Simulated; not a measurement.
A run of the program:

File run.py:

```python
import json

import ase.io
import numpy as np

import dft as az

atoms = ase.io.read("POSCAR", format="vasp")

calculation = (
    az.Crystal.from_ase(atoms)
    .calculation()
    .kpoints(12, 12, 8)
    .functional("blyp", dispersion="d4")
    .pseudopotentials(kind="paw_fr")
    .spin("noncollinear", soc=True)
    .scf(extra_bands=12)
    .occupations(method="tetrahedron_uncorrected")
    .optics(energy_range=(0.0, 14.0), broadening_width=0.1, nscf_kmesh=(13, 13, 8))
    .band_table(publish=True)
)
outcome = calculation.run(threads=2, events_out="events.jsonl")

report = outcome.report
for line in open("events.jsonl"):
    event = json.loads(line)
    if event["event"] == "scf_iter":
        d = event["data"]
        print(f"SCF {d['iter']:3d}  HF = {d['harris_foulkes_ev']:.6f} eV  dr2 = {d['dr2_ev']:.2e} eV")
    elif event["event"] in ("relax_step", "md_step"):
        d = event["data"]
        print(f"{event['event']} {d['step']:3d}  E = {d['lagrangian_ev']:.6f} eV")
np.set_printoptions(precision=5, suppress=True, linewidth=110)
print("converged:", report["converged"], "after", report["n_iterations"], "iterations")
print(f"free energy {report['free_energy_ev']:.6f} eV, Fermi level {report['fermi_energy_ev']:.4f} eV")
for key in ("band_edges_ev", "magnetization_mub", "site_moments_mub", "site_moments_nc_mub", "forces_ev_ang",
                "stress_gpa", "kpoints_frac", "eigenvalues_ev"):
    if report.get(key) is not None:
        print(key, np.array(report[key]), sep="\n")
```

File POSCAR:

```
TiMo
1.0
    1.5935720000     -2.3604228448      0.0000000000
    1.5935720000      2.3604228448      0.0000000000
    0.0000000000      0.0000000000      4.2507215034
Mo Ti
1 1
Direct
    0.0000000000      0.0000000000      0.0000000000
    0.5000000000      0.5000000000      0.5000000000
```

Potentials or basis: built-in PAW.

Command:

```console
$ python run.py
```

Hardware: 2 threads of Arm Neoverse V1 (shared host).

How long does it take, and how much memory?

Wall time 51 s on 2 threads of Arm Neoverse V1 (shared host), peak memory 0.84 GiB. Counts: scf iterations 12, plane waves 621, k points 215, bands 38, engine runs 1.
